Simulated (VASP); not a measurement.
# HfO2 (Fm-3m) in VASP: notebook

The runs below take HfO2 through single point, with PBE.

All numbers are computed with VASP 6.6.1; they aren't measurements. Logs are shortened: lines on timing, memory, paths and dates and some standing lists are left out, and cuts for length are marked.

**1. The crystal as given**

The structure is cubic, space group Fm-3m (No. 225). Conventional cell: a = 5.115 Å, b = 5.115 Å, c = 5.115 Å, α = 90.00°, β = 90.00°, γ = 90.00°. Hf (site symmetry m-3m) has 8 O at 2.21 Å as nearest neighbours. O (site symmetry -43m) is surrounded by 4 Hf at 2.21 Å.

Measurements of this composition are mostly on another form, of space group No. 14.

**2. Single point, PBE**

The input, INCAR:

```
ADDGRID  = False        
ALGO     = Normal         # electronic algorithm
EDIFF    = 1E-7           # SCF threshold, eV
ENCUT    = 500            # plane-wave cutoff, eV
GGA      = PE             # functional
ISIF     = 2              # what is computed and relaxed
ISMEAR   = 0              # smearing method
LASPH    = True           # aspherical terms in the spheres
LCHARG   = False          # write CHGCAR
LREAL    = False          # projectors in reciprocal space
LWAVE    = False          # write WAVECAR
NELM     = 100            # most SCF steps
PREC     = Accurate       # precision mode
SIGMA    = 0.05           # smearing width, eV
```

The input, KPOINTS:

```
k-points
0
Gamma
  9 9 9
```

The input, POSCAR:

```
HfO2
1.0
    0.0000000000      2.5575000000      2.5575000000
    2.5575000000      0.0000000000      2.5575000000
    2.5575000000      2.5575000000      0.0000000000
Hf O
1 2
Direct
    0.0043290000      0.0365390000     -0.0536760000
    0.7378460000      0.7681010000      0.7539370000
    0.2618940000      0.2143190000      0.2323620000
```

Potentials or basis: VASP PAW PBE potentials, release 64 (Hf_pv, O).

On the command line:

```console
cat potpaw_PBE.64/Hf_pv/POTCAR potpaw_PBE.64/O/POTCAR > POTCAR
mpirun -np 1 vasp_std > vasp.out
```

OUTCAR:

```text
EDIFF = 1E-7
   ENCUT = 500
   GGA = PE
   ISIF = 2
   ISMEAR = 0
   LASPH = True
   LREAL = False
   NELM = 100
   PREC = Accurate

 Found    365 irreducible k-points:

 Following reciprocal coordinates:
            Coordinates               Weight
  0.000000  0.000000  0.000000      1.000000
  0.111111  0.000000  0.000000      2.000000
  0.000000  0.111111  0.000000      2.000000
  0.000000  0.000000  0.111111      2.000000
  0.111111  0.111111  0.111111      2.000000
  0.222222  0.000000  0.000000      2.000000
   k-points           NKPTS =    365   k-points in BZ     NKDIM =    365   number of bands    NBANDS=     15
   number of dos      NEDOS =    301   number of ions     NIONS =      3
   total plane-waves  NPLWV =  21952
   dimension x,y,z NGX =    28 NGY =   28 NGZ =   28
   dimension x,y,z NGXF=    56 NGYF=   56 NGZF=   56
   ions per type =               1   2
   NGX,Y,Z   is equivalent  to a cutoff of  12.87, 12.87, 12.87 a.u.
   NGXF,Y,Z  is equivalent  to a cutoff of  25.74, 25.74, 25.74 a.u.
 SYSTEM =  unknown system
   PREC   = accura    normal or accurate (medium, high low for compatibility)
   ISTART =      0    job   : 0-new  1-cont  2-samecut
   ICHARG =      2    charge: 1-file 2-atom 10-const
   ISPIN  =      1    spin polarized calculation?
   LNONCOLLINEAR =      F non collinear calculations
   LSORBIT =      F    spin-orbit coupling
   LASPH  =      T    aspherical Exc in radial PAW
   ENCUT  =  500.0 eV  36.75 Ry    6.06 a.u.   6.59  6.59  6.59*2*pi/ulx,y,z
   NELM   =    100;   NELMIN=  2; NELMDL= -5     # of ELM steps
   EDIFF  = 0.1E-06   stopping-criterion for ELM
   LREAL  =      F    real-space projection
   EDIFFG = 0.1E-05   stopping-criterion for IOM
   NSW    =      0    number of steps for IOM
   IBRION =     -1    ionic relax: 0-MD 1-quasi-New 2-CG
   NFREE  =      0    steps in history (QN), initial steepest desc. (CG)
   ISIF   =      2    stress and relaxation
   ISYM   =      2    0-nonsym 1-usesym 2-fastsym
   POTIM  = 0.5000    time-step for ionic-motion
   TEBEG  =    0.0;   TEEND  =   0.0 temperature during run
   PSTRESS=    0.0 pullay stress
   NELECT =      22.0000    total number of electrons
   NUPDOWN=      -1.0000    fix difference up-down
   EMIN   =  10.00;   EMAX   =-10.00  energy-range for DOS
   EFERMI =   0.00;   METHOD = LEGACY
   ISMEAR =     0;   SIGMA  =   0.05  broadening in eV -4-tet -1-fermi 0-gaus
   EFERMI_NEDOS =   21; number of points for ismear=-14 and -15
   IALGO  =     38    algorithm
   IMIX   =      4    mixing-type and parameters
     AMIX     =   0.40;   BMIX     =  1.00
     AMIX_MAG =   1.60;   BMIX_MAG =  1.00
  volume/ion in A,a.u.               =      11.15        75.26
  Fermi-wavevector in a.u.,A,eV,Ry     =   1.423607  2.690227 27.574337  2.026657
  Thomas-Fermi vector in A             =   2.544186
   LORBIT       =      0    0 simple, 1 ext, 2 COOP (PROOUT), +10 PAW based schemes
   GGA     = PE    functional components
   LHFCALC =     F    Hartree Fock is set to
   AEXX    =    0.0000 exact exchange contribution
   IVDW    =     0    specifies the selected vdW correction
   LEPSILON=     F    determine dielectric tensor
   LRPA    =     F    only Hartree local field effects (RPA)
 non-spin polarized calculation
 Gauss-broadening in eV      SIGMA  =   0.05
  energy-cutoff  :      500.00
  volume of cell :       33.46
 maximum number of plane-waves:       869
   NGX = 13   NGY = 13   NGZ = 13

 number of electron      22.0000001 magnetization

 Free energy of the ion-electron system (eV)
  ---------------------------------------------------
  ext. energy  EPLUGINS =         0.00000000
  ---------------------------------------------------
  free energy    TOTEN  =       -30.02407575 eV

  energy without entropy =      -30.02407575  energy(sigma->0) =      -30.02407575

 E-fermi :   4.4372     XC(G=0): -11.6871

 val. band max:        4.1797340911   @ k =   0.1111  -0.4444  -0.4444
 cond. band min:       7.8775188380   @ k =   0.4444  -0.2222  -0.2222
 fundamental gap:      3.6977847469
 Fermi energy:         4.4372191425

 k-point     1 :       0.0000    0.0000    0.0000
  band No.  band energies     occupation
      1     -25.7419      2.00000
      2     -25.6925      2.00000
      3     -25.6645      2.00000
      4     -14.5701      2.00000
      5     -11.6671      2.00000
      6      -1.3233      2.00000
      7      -1.1837      2.00000
      8      -0.7729      2.00000
      9       3.2044      2.00000
     10       3.2273      2.00000
     11       3.5481      2.00000
     12       7.9498      0.00000
     13       8.3154      0.00000
     14       9.4894      0.00000
     15      13.4068      0.00000

 k-point     2 :       0.1111    0.0000    0.0000
  band No.  band energies     occupation
      1     -25.7505      2.00000
      2     -25.7295      2.00000
      3     -25.6811      2.00000
      4     -14.4036      2.00000
      5     -11.7921      2.00000
      6      -1.1581      2.00000
      7      -1.0412      2.00000
      8      -0.5210      2.00000
      9       2.7820      2.00000
     10       3.1318      2.00000
     11       3.2971      2.00000
     12       8.1370      0.00000
     13       8.5071      0.00000
     14       9.9344      0.00000
     15      13.0962      0.00000

 k-point     3 :       0.0000    0.1111    0.0000
  band No.  band energies     occupation
      1     -25.7813      2.00000
      2     -25.7016      2.00000
      3     -25.6701      2.00000
      4     -14.4385      2.00000
      5     -11.7672      2.00000
      6      -1.2139      2.00000
      7      -1.1231      2.00000
      8      -0.5007      2.00000
      9       2.9224      2.00000
     10       3.0665      2.00000
     11       3.3557      2.00000
     12       8.1569      0.00000
     13       8.4209      0.00000
     14      10.0481      0.00000
     15      12.9217      0.00000

 k-point     4 :       0.0000    0.0000    0.1111
  band No.  band energies     occupation
      1     -25.7723      2.00000
      2     -25.7132      2.00000
      3     -25.6708      2.00000
      4     -14.4228      2.00000
      5     -11.7793      2.00000
      6      -1.1988      2.00000
      7      -1.0521      2.00000
      8      -0.5378      2.00000
      9       2.9594      2.00000
     10       3.0475      2.00000
     11       3.2732      2.00000
     12       8.1962      0.00000
     13       8.4128      0.00000
     14       9.9945      0.00000
     15      13.0817      0.00000

 k-point     5 :       0.1111    0.1111    0.1111
  band No.  band energies     occupation
      1     -25.7506      2.00000
      2     -25.7226      2.00000
      3     -25.6911      2.00000
      4     -14.3918      2.00000
      5     -11.7966      2.00000
      6      -1.1545      2.00000
      7      -1.0132      2.00000
      8      -0.5129      2.00000
      9       2.7535      2.00000
     10       3.1083      2.00000
     11       3.2880      2.00000
     12       8.1803      0.00000
     13       8.5096      0.00000
     14       9.8951      0.00000
     15      13.1027      0.00000

 k-point     6 :       0.2222    0.0000    0.0000
  band No.  band energies     occupation
      1     -25.8565      2.00000
      2     -25.7590      2.00000
      3     -25.6988      2.00000
      4     -13.9781      2.00000
      5     -12.0785      2.00000
      6      -0.7656      2.00000
      7      -0.7050      2.00000
      8       0.1657      2.00000
      9       2.1082      2.00000
     10       2.7069      2.00000
     11       2.7585      2.00000
     12       8.4504      0.00000
     13       8.8902      0.00000
     14      10.5370      0.00000
     15      12.6217      0.00000

 [... further k-points ...]

------------------------ aborting loop because EDIFF is reached ----------------------------------------

  FORCE on cell =-STRESS in cart. coord.  units (eV):
  Direction    XX          YY          ZZ          XY          YZ          ZX
  --------------------------------------------------------------------------------------
  -------------------------------------------------------------------------------------
  Total       -0.0370407     -0.6820579     -0.5710157      0.4626608      0.6860448     -0.0891856
  in kB       -1.7738332    -32.6629116    -27.3452390     22.1562551     32.8538408     -4.2709872
  external PRESSURE =     -20.5939946 kB  Pullay stress =       0.0000000 kB

 VOLUME and BASIS-vectors are now :
 -----------------------------------------------------------------------------
  energy-cutoff  :      500.00
  volume of cell :       33.46
      direct lattice vectors                 reciprocal lattice vectors
     0.000000000  2.557500000  2.557500000    -0.195503421  0.195503421  0.195503421
     2.557500000  0.000000000  2.557500000     0.195503421 -0.195503421  0.195503421
     2.557500000  2.557500000  0.000000000     0.195503421  0.195503421 -0.195503421

 POSITION                                       TOTAL-FORCE (eV/Angst)
 -----------------------------------------------------------------------------------
      2.51367      2.43130      0.10452         0.162462      0.111323     -0.264943
      3.89261      3.81524      3.85146        -1.633715     -0.105756     -0.540100
      1.14239      1.26406      1.21791         1.471253     -0.005567      0.805044
 -----------------------------------------------------------------------------------
    total drift:                                0.000108     -0.000175     -0.000220

  FREE ENERGIE OF THE ION-ELECTRON SYSTEM (eV)
  ---------------------------------------------------
  free  energy   TOTEN  =       -30.0240757480 eV

  energy  without entropy=      -30.0240757480  energy(sigma->0) =      -30.02407575
```

Wall time 4.5 min (1 thread of AMD EPYC 7R43 (Zen 3), shared host); peak memory 0.26 GiB.

These settings aren't checked as converged: the numbers below hold their error.

Results:

```yaml
Free_energy: -30.0241 eV
Pressure: -2.1 GPa
Largest_force: 1.724 eV/Å
Band_gap_on_the_k_mesh: 3.70 eV, indirect (least direct gap 3.75 eV)
```

Caveat: spin-orbit coupling is left out, which moves the levels of the heavy elements; an odd mesh through Γ misses points on the zone boundary, where band edges often lie.

**3. Single point, PBE**

INCAR, as its differences from that of step 2:

```diff
@@ -3,3 +3,3 @@
 EDIFF    = 1E-7           # SCF threshold, eV
-ENCUT    = 500            # plane-wave cutoff, eV
+ENCUT    = 600            # plane-wave cutoff, eV
 GGA      = PE             # functional
```

KPOINTS is that of step 2.

The input, POSCAR:

```
HfO2
1.0
    0.0000000000      2.5575000000      2.5575000000
    2.5575000000      0.0000000000      2.5575000000
    2.5575000000      2.5575000000      0.0000000000
Hf O
1 2
Direct
    0.0000000000      0.0000000000      0.0000000000
    0.7500000000      0.7500000000      0.7500000000
    0.2500000000      0.2500000000      0.2500000000
```

Potentials or basis: VASP PAW PBE potentials, release 64 (Hf_pv, O).

On the command line:

```console
cat potpaw_PBE.64/Hf_pv/POTCAR potpaw_PBE.64/O/POTCAR > POTCAR
mpirun -np 1 vasp_std > vasp.out
```

OUTCAR:

```text
EDIFF = 1E-7
   ENCUT = 600
   GGA = PE
   ISIF = 2
   ISMEAR = 0
   LASPH = True
   LREAL = False
   NELM = 100
   PREC = Accurate

 Found     35 irreducible k-points:

 Following reciprocal coordinates:
            Coordinates               Weight
  0.000000  0.000000  0.000000      1.000000
  0.111111  0.000000  0.000000      8.000000
  0.222222  0.000000  0.000000      8.000000
[... 189 lines left out ...]

  FORCE on cell =-STRESS in cart. coord.  units (eV):
  Direction    XX          YY          ZZ          XY          YZ          ZX
  --------------------------------------------------------------------------------------
  -------------------------------------------------------------------------------------
  Total       -1.3018343     -1.3018343     -1.3018343     -0.0000000      0.0000000     -0.0000000
  in kB      -62.3432394    -62.3432394    -62.3432394     -0.0000000      0.0000000     -0.0000000
  external PRESSURE =     -62.3432394 kB  Pullay stress =       0.0000000 kB

 VOLUME and BASIS-vectors are now :
 -----------------------------------------------------------------------------
  energy-cutoff  :      600.00
  volume of cell :       33.46
      direct lattice vectors                 reciprocal lattice vectors
     0.000000000  2.557500000  2.557500000    -0.195503421  0.195503421  0.195503421
     2.557500000  0.000000000  2.557500000     0.195503421 -0.195503421  0.195503421
     2.557500000  2.557500000  0.000000000     0.195503421  0.195503421 -0.195503421

 POSITION                                       TOTAL-FORCE (eV/Angst)
 -----------------------------------------------------------------------------------
      0.00000      0.00000      0.00000         0.000000      0.000000      0.000000
      3.83625      3.83625      3.83625        -0.000000     -0.000000     -0.000000
      1.27875      1.27875      1.27875         0.000000      0.000000      0.000000
 -----------------------------------------------------------------------------------
    total drift:                                0.000000     -0.000000      0.000000

  FREE ENERGIE OF THE ION-ELECTRON SYSTEM (eV)
  ---------------------------------------------------
  free  energy   TOTEN  =       -30.2388001473 eV

  energy  without entropy=      -30.2388001472  energy(sigma->0) =      -30.23880015
```

stdout:

```text
POSCAR found type information on POSCAR HfO
 POSCAR found :  2 types and       3 ions
 scaLAPACK will be used
 LDA part: xc-table for (Slater+PW92), standard interpolation
 POSCAR, INCAR and KPOINTS ok, starting setup
 FFT: planning ... GRIDC
 FFT: planning ... GRID_SOFT
 FFT: planning ... GRID
 WAVECAR not read
 entering main loop
```

Run time: 36 s. Hardware: 1 thread of AMD EPYC 7R43 (Zen 3), shared host; peak memory 0.15 GiB.

These settings aren't checked as converged: the numbers below hold their error.

What came out:

```
Free energy            : -30.2388 eV
Pressure               : -6.2 GPa
Band gap on the k mesh : 3.84 eV, indirect (least direct gap 3.95 eV)
```

Caveat: spin-orbit coupling is left out, which moves the levels of the heavy elements; an odd mesh through Γ misses points on the zone boundary, where band edges often lie.
